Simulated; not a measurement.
**Does this entry for Al3BC3 lie near equilibrium?**

The cell is a computed structure from the Materials Project (it need not be an observed phase).

```cif
data_Al3BC3
_symmetry_space_group_name_H-M 'P6_3cm'
_symmetry_Int_Tables_number 185
_cell_length_a 5.8938
_cell_length_b 5.8938
_cell_length_c 15.8454
_cell_angle_alpha 90.000
_cell_angle_beta 90.000
_cell_angle_gamma 120.000
loop_
_atom_site_label
_atom_site_type_symbol
_atom_site_symmetry_multiplicity
_atom_site_Wyckoff_symbol
_atom_site_fract_x
_atom_site_fract_y
_atom_site_fract_z
Al1 Al 6 c 0.0000 0.3198 0.6229
Al7 Al 6 c 0.3477 0.3477 0.3775
Al13 Al 4 b 0.6667 0.3333 0.2378
Al17 Al 2 a 0.0000 0.0000 0.7674
B19 B 2 a 0.0000 0.0000 0.9904
B21 B 4 b 0.3333 0.6667 0.0064
C25 C 2 a 0.0000 0.0000 0.9005
C27 C 4 b 0.3333 0.6667 0.0970
C29 C 6 c 0.6669 0.6669 0.7501
C35 C 2 a 0.0000 0.0000 0.0811
C37 C 4 b 0.3333 0.6667 0.9159
```

One atom of each set is listed.

All values are calculated (DFT, PBE, plane waves and PAW, scalar-relativistic, 420 eV cutoff, Γ-centred 6×6×2 k-points, Fermi–Dirac smearing 0.02 eV), not measured.

**Question.** Do the atoms and the cell lie near the calculated equilibrium?

**Answer.** Nearly. The largest force is 0.13 eV/Å, on atom 25 (C: 1 B at 1.42 Å, 4 Al at 2.08–2.11 Å), and the pressure is 3.3 GPa.

Time and hardware: the run behind this (42 atoms in its input) took 2 min of wall time on one thread of Arm Neoverse V1. Command: `dft run input.yaml --threads 1 --pin off --max-ram 2560MiB --backend cpu --events-out ev --progress --plain --runs-dir out`. The host was shared, and the program was a development build.
